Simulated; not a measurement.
**NbRh$_{3}$: computed properties**

The calculation used an electronic-structure code, DFT r2SCAN, scalar-relativistic, plane waves, PAW.

Plane waves to 500 eV, a k mesh through Γ of 12×12×12 on the computed 4-atom cell and Gaussian smearing (0.10 eV); no spin polarisation.

The structure is relaxed at this level of theory with its symmetry kept. Whether it is the stable form of this composition wasn't checked.

```xyz
4
Lattice="3.8665 0.0000 0.0000 0.0000 3.8665 0.0000 0.0000 0.0000 3.8665" Properties=species:S:1:pos:R:3 pbc="T T T"
Nb    0.0000    0.0000    0.0000
Rh    0.0000    1.9332    1.9332
Rh    1.9332    0.0000    1.9332
Rh    1.9332    1.9332    0.0000
```

```json
{
 "Space group": "Pm-3m (No. 221)",
 "Volume per atom": "14.45 Å³",
 "Formation energy from the elements' standard states (uncorrected)": "-0.574 eV/atom",
 "Generalised Kohn–Sham band gap": "none (metal)",
 "Density of states at the Fermi level": "1.99 states/eV per cell",
 "Löwdin character within 0.5 eV of the Fermi level": "Rh 4d 80 %, Nb 4d 11 %",
 "Bulk modulus": "273 GPa",
 "Its pressure derivative": "4.8",
 "Bader charges (e)": "Nb (1 in the cell) 1.50, Rh (3 in the cell) -0.50"
}
```

Cost: 6 runs of about 3.8 core-minutes in all, on Intel Xeon Platinum 8559C (Emerald Rapids) (shared hosts).